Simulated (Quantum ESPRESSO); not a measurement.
The system is InRh.

```
CELL_PARAMETERS angstrom
3.19600 0.00000 0.00000
0.00000 3.19600 0.00000
0.00000 0.00000 3.19600
ATOMIC_POSITIONS crystal
In 0.50000 0.50000 0.50000
Rh 0.00000 0.00000 0.00000
```

| Item | Value |
| --- | --- |
| Program | Quantum ESPRESSO 7.5 |
| Task | phonons |
| Functional | PBE |
| Dispersion | D2 |
| Potentials or basis | PseudoDojo 0.4.1 SR PBE standard |
| Cutoff | 1197 eV |
| Density cutoff | 4789 eV |
| k mesh | 8 × 8 × 8, shifted |
| Occupations | methfessel-paxton, width 0.2 eV |
| Spin | no spin polarisation |
| Mixing beta | 0.5 |
| Most SCF iterations | 120 |
| SCF threshold | 4e-10 Ry |

The cell and the atoms were relaxed first, to 16.89 Å³/atom (a = 3.233 Å, b = 3.233 Å, c = 3.233 Å, α = 90.00°, β = 90.00°, γ = 90.00°), and the response was taken there.

Task: Where do the zone-centre optical modes lie?

Result: T1u at 152 cm⁻¹ (IR).

Optical modes at Γ, degenerate ones joined:
```csv
cm⁻¹,components,symmetry,active in
152,3,T1u,IR
```

Caveat: the mesh is thin for the phonons of a metal; pairwise dispersion overbinds metals, which lowers pressure and volume.

A run of the PBE+D2 phonon calculation behind this took 22 min on one thread of Arm Neoverse V1. The host was shared with other jobs, which can slow a run.
